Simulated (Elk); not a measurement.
**HoBi: computed DOS**

```cif
data_structure
_symmetry_space_group_name_H-M 'Fm-3m'
_symmetry_Int_Tables_number 225
_cell_length_a 6.2280
_cell_length_b 6.2280
_cell_length_c 6.2280
_cell_angle_alpha 90.000
_cell_angle_beta 90.000
_cell_angle_gamma 90.000
_cell_volume 241.57
loop_
_atom_site_label
_atom_site_type_symbol
_atom_site_symmetry_multiplicity
_atom_site_Wyckoff_symbol
_atom_site_fract_x
_atom_site_fract_y
_atom_site_fract_z
_atom_site_occupancy
Ho1 Ho 4 a 0.00000 0.00000 0.00000 1
Bi1 Bi 4 b 0.50000 0.00000 0.00000 1
```

The runs use the primitive cell with vectors (0.000, 3.114, 3.114), (3.114, 0.000, 3.114), (3.114, 3.114, 0.000) Å, to which the k mesh refers.

The geometry is COD entry 9008643, unchecked; take it as a test cell.

Semilocal functionals without a Hubbard term describe localised f shells poorly; where the shell is localised, the real material differs.

Runs of this kind can end on a higher state of the open shell or of the magnetic order, so this needn't be the ground state of the method.

No spin–orbit coupling, which matters for the heavy atoms here.

Theory: DFT, PBE, all-electron APW+lo, Dirac cores, scalar-relativistic bands in Elk 11.2.3 with local patches.

Numerical set-up: a Γ-centred 9×9×9 k mesh, Fermi–Dirac smearing of 0.0816 eV, R·Kmax = 8 on the mean sphere radius, lmax = 10, spin-polarised from start moments Ho1 up, ending with a cell moment of 3.69 μB; no run of a second program bears this one out, and levels, gaps and moments can depend on Elk's basis and start.

States per eV and cell, averaged over 0.4 eV, from -4.0 to 3.9 eV, with energies (bin centres) from the Fermi level; empty bins are left out. The partial columns, the largest 4 alone, are parts inside the muffin-tin spheres by angular momentum, or the part between the spheres (interstitial), summed over atoms of an element and both spins.

```json
{"E (eV)": "-3.9", "spin-up": "0.08", "spin-down": "0.03", "Ho f": "0.00", "interstitial": "0.06", "Ho d": "0.00", "Bi p": "0.03"}
{"E (eV)": "-3.5", "spin-up": "0.42", "spin-down": "0.21", "Ho f": "0.05", "interstitial": "0.33", "Ho d": "0.03", "Bi p": "0.16"}
{"E (eV)": "-3.1", "spin-up": "2.55", "spin-down": "0.56", "Ho f": "1.81", "interstitial": "0.73", "Ho d": "0.06", "Bi p": "0.38"}
{"E (eV)": "-2.7", "spin-up": "12.39", "spin-down": "0.85", "Ho f": "11.56", "interstitial": "0.96", "Ho d": "0.08", "Bi p": "0.49"}
{"E (eV)": "-2.3", "spin-up": "4.95", "spin-down": "0.62", "Ho f": "4.39", "interstitial": "0.65", "Ho d": "0.05", "Bi p": "0.35"}
{"E (eV)": "-2.0", "spin-up": "0.45", "spin-down": "0.34", "Ho f": "0.07", "interstitial": "0.39", "Ho d": "0.05", "Bi p": "0.23"}
{"E (eV)": "-1.6", "spin-up": "0.88", "spin-down": "0.82", "Ho f": "0.06", "interstitial": "0.84", "Ho d": "0.15", "Bi p": "0.54"}
{"E (eV)": "-1.2", "spin-up": "1.52", "spin-down": "1.67", "Ho f": "0.17", "interstitial": "1.39", "Ho d": "0.42", "Bi p": "1.09"}
{"E (eV)": "-0.8", "spin-up": "1.43", "spin-down": "1.93", "Ho f": "0.39", "interstitial": "1.31", "Ho d": "0.43", "Bi p": "1.13"}
{"E (eV)": "-0.4", "spin-up": "0.75", "spin-down": "2.10", "Ho f": "1.68", "interstitial": "0.53", "Ho d": "0.15", "Bi p": "0.44"}
{"E (eV)": "0.0", "spin-up": "0.34", "spin-down": "11.30", "Ho f": "10.86", "interstitial": "0.42", "Ho d": "0.11", "Bi p": "0.21"}
{"E (eV)": "0.4", "spin-up": "0.14", "spin-down": "5.12", "Ho f": "4.66", "interstitial": "0.29", "Ho d": "0.10", "Bi p": "0.18"}
{"E (eV)": "0.7", "spin-up": "0.10", "spin-down": "0.31", "Ho f": "0.15", "interstitial": "0.12", "Ho d": "0.05", "Bi p": "0.08"}
{"E (eV)": "1.1", "spin-up": "0.16", "spin-down": "0.14", "Ho f": "0.03", "interstitial": "0.14", "Ho d": "0.07", "Bi p": "0.04"}
{"E (eV)": "1.5", "spin-up": "0.27", "spin-down": "0.18", "Ho f": "0.02", "interstitial": "0.23", "Ho d": "0.14", "Bi p": "0.04"}
{"E (eV)": "1.9", "spin-up": "0.47", "spin-down": "0.30", "Ho f": "0.02", "interstitial": "0.38", "Ho d": "0.26", "Bi p": "0.05"}
{"E (eV)": "2.3", "spin-up": "0.67", "spin-down": "0.49", "Ho f": "0.02", "interstitial": "0.56", "Ho d": "0.42", "Bi p": "0.06"}
{"E (eV)": "2.7", "spin-up": "0.87", "spin-down": "0.69", "Ho f": "0.03", "interstitial": "0.73", "Ho d": "0.59", "Bi p": "0.08"}
{"E (eV)": "3.1", "spin-up": "0.85", "spin-down": "0.85", "Ho f": "0.03", "interstitial": "0.76", "Ho d": "0.69", "Bi p": "0.07"}
{"E (eV)": "3.4", "spin-up": "1.68", "spin-down": "0.79", "Ho f": "0.02", "interstitial": "0.99", "Ho d": "1.11", "Bi p": "0.06"}
{"E (eV)": "3.8", "spin-up": "2.10", "spin-down": "1.61", "Ho f": "0.02", "interstitial": "1.39", "Ho d": "1.79", "Bi p": "0.09"}
```

Task: Which of the resolved shells contributes most within 0.3 eV of the Fermi level?

Result: Ho f, with 93 % of all states there; Bi p follows with 2 %.

Task: Where is the centre of the filled Ho f states between -15 eV and the top of the filled states?

Result: -1.96 eV from the Fermi level.

Cost: the Elk run behind this (2 atoms in its input) took 7.2 min of wall time on one thread of Intel Xeon Platinum 8259CL (Skylake/Cascade Lake). The command was `OMP_NUM_THREADS=1 elk`. The host was shared with other jobs.
